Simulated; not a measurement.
Bulk crystal (SnS) after relaxation:

```xyz
2
Lattice="0.0000 2.9252 2.9252 2.9252 0.0000 2.9252 2.9252 2.9252 0.0000" Properties=species:S:1:pos:R:3 pbc="T T T"
Sn    2.9252    2.9252    2.9252
S     0.0000    0.0000    0.0000
```

Miller indices refer to the conventional cell of Fm-3m (No. 225), a = 5.850 Å, b = 5.850 Å, c = 5.850 Å, α = 90.00°, β = 90.00°, γ = 90.00°. The bulk's gap is 0.00 eV.

All numbers below come from an electronic-structure code, DFT PBE, scalar-relativistic, plane waves, PAW. Cutoff 420 eV, Gaussian smearing of 0.05 eV, no spin polarisation. A dipole correction acts along the normal.

A negative surface energy shows that the bulk reference isn't the lowest state. The slab's middle planes relax by over 3 % too, so it holds no bulk-like region.

A relaxed slab with low-index faces, about a nanometre thick, has these properties:

| Quantity | Value |
| --- | --- |
| Surface energy (mean of both faces) | 0.00 J/m² |
| Gap of the slab on the mesh | 1.19 eV |

**Question.** Which low-index plane was cut, and which atoms end it?

**Answer.** The (100) plane, with SnS in the top plane and SnS in the bottom one as cut, before relaxation. The planes from bottom to top: SnS, SnS, SnS, SnS.

The smearing is narrow for a metal on this mesh. Gaps are read on the k points sampled, so a band crossing between them can be missed.

The reference crystal is the rock-salt form of SnS, which isn't its usual structure. Closed-shell ions balance this formula, and semilocal functionals make gaps too small, so «metal» can mean here that the functional has closed a real gap.

Wall time of the runs, where recorded: PBE cell relaxation (2 atoms), 6.7 s; PBE single point (2 runs, 2 to 8 atoms), 6.6 to 49 s each; PBE relaxation (8 atoms), 7.2 min. They ran on one thread of various Arm Neoverse and Intel Xeon processors. Launch command of the longest: `dft run input.yaml --threads 1 --pin off --max-ram 2560MiB --backend cpu --events-out ev --progress --plain --runs-dir out`. Each time covers all that its run computed. The hosts were shared with other jobs. The program was a development build.
